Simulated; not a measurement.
A plane-wave DFT run (scalar-relativistic PAW potentials unless the input names others): input and command.

```yaml
crystal:
  lattice:
    - [-1.7177125, 1.7177125, 1.7177125]
    - [1.7177125, -1.7177125, 1.7177125]
    - [1.7177125, 1.7177125, -1.7177125]
  atoms:
    - { symbol: Li, position: [0.0, 0.0, 0.0] }
basis:
  ecutwfc: 420
kpoints:
  mp_grid: { grid: [16, 15, 17] }
hamiltonian:
  xc: pbe
scf:
  occupations: { method: gaussian, width: 0.1 }
  max_iter: 75
output:
  forces: true
  eigenvalues: true
  stress: true
```

```bash
dft run input.yaml --threads 1 --pin off --max-ram 1331MiB --backend cpu --events-out ev --progress --plain --runs-dir out
```

Abridged log:
```
Warning: crystal.symmetry: narrowed to the stabiliser of the k-point mesh — unitary ops 48 → 2; excluded 46 operations that carry a point of the 16×15×17 mesh (shift [0, 0, 0]) off the mesh (the run samples exactly the mesh kpoints.mp_grid names, as under crystal.symmetry.detect: false, and its converged state has the mesh's symmetry, not the crystal's; ε∞, the Born charges and the force constants of a linear response (`dielectric:` by the response, `phonons.method: dfpt`) are averaged over those of the crystal's operations that the state keeps within a tolerance, where `mesh_tensors`, `unaver ...
Basis set: ecut = 420 eV, 381 PW (Γ), exchange–correlation on 40×40×40 points (8 copies of the dense FFT grid, shifted against one another)
Bands: 6, of which v1, the nominal top of the filled ones, is band 2 counted from 1 (1 counted from 0)
Symmetry: 2 space group operations
k-points: 2041 of 4080
SCF iter   1: F=—  HF=-204.687852 eV  |F-HF|=—  |Δ(HF+E_count)|=         —  Δρ=1.57e-4  dr2=4.31e-6  ethr=1.77e-3  ⟨swp⟩=4.0  Hψ=96275  notcnv=0
SCF iter   2: F=—  HF=-204.687841 eV  |F-HF|=—  |Δ(HF+E_count)|=   1.10e-5  Δρ=8.02e-5  dr2=1.14e-6  ethr=1.44e-7  ⟨swp⟩=2.3  Hψ=31495  notcnv=0
SCF iter   3: F=-204.687841 eV  HF=-204.687841 eV  |F-HF|=3.38e-9  |Δ(HF+E_count)|=   2.83e-7  Δρ=4.86e-6  dr2=3.58e-9  ethr=3.81e-8  ⟨swp⟩=2.5  Hψ=14625  notcnv=0
SCF iter   4: F=-204.687841 eV  HF=-204.687841 eV  |F-HF|=8.22e-11  |Δ(HF+E_count)|=   3.81e-9  Δρ=6.33e-7  dr2=7.06e-11  ethr=1.19e-10  ⟨swp⟩=2.5  Hψ=14650  notcnv=0
SCF iter   5: F=-204.687841 eV  HF=-204.687841 eV  |F-HF|=7.39e-13  |Δ(HF+E_count)|=  8.75e-11  Δρ=5.27e-8  dr2=4.61e-13  ethr=2.35e-12  ⟨swp⟩=1.5  Hψ=12588  notcnv=0
SCF iter   6: F=-204.687841 eV  HF=-204.687841 eV  |F-HF|=1.14e-13  |Δ(HF+E_count)|=  9.95e-13  Δρ=3.92e-9  dr2=2.22e-15  ethr=1.00e-12  ⟨swp⟩=1.7  Hψ=37166  notcnv=0
SCF 1 converged in 6 iterations: F = -204.687841 eV  dr2 = 2.22e-15
SCF converged after 6 iterations
Free energy (F): -204.687841 eV
Harris-Foulkes:  -204.687841 eV  (|F-HF|=1.14e-13)
Internal energy: -204.685345 eV  (E = F + TS)
E sigma→0 (E₀):  -204.686593 eV
Entropy (-TS):   -0.002496 eV (-2.496 meV/atom)
Fermi energy:    1.034609 eV
--- Forces (eV/Å), atoms counted from 1 ---
  atom   1  Li     0.00000000     0.00000000     0.00000000
--- Stress (GPa, compression-positive) ---
        0.014445       0.017195      -0.026076
        0.017195      -0.115546       0.145743
       -0.026076       0.145743       0.064388
  P = ⅓ Tr σ = -0.0122 GPa (-0.122 kbar)
```

One setting here is unusual or wrong in general: a mesh that breaks the symmetry (kpoints.mp_grid.grid: [16, 16, 16] → [16, 15, 17]). For this cell it did little harm to the result: the run converged in 6 SCF iterations (reference: 6) with an energy at zero smearing 0.01 meV/atom above the reference's, pressure -0.01 GPa, largest force 0.000 eV/Å, no gap on the mesh. The program drops the symmetry operations that the mesh breaks, which leaves more k-points to solve, 2041 here. The stress tensor, though, breaks the crystal's symmetry by up to 0.15 GPa, which comes from the mesh. A reference run from the same start on usual settings converged with pressure 0.00 GPa, largest force 0.000 eV/Å, no gap on the mesh.

Timing: of two timed runs behind this, the shorter took 2.2 s of wall time and the longer 27 s, on one thread (processor not recorded). For example: PBE single point, 2.2 s. The program was a development build.
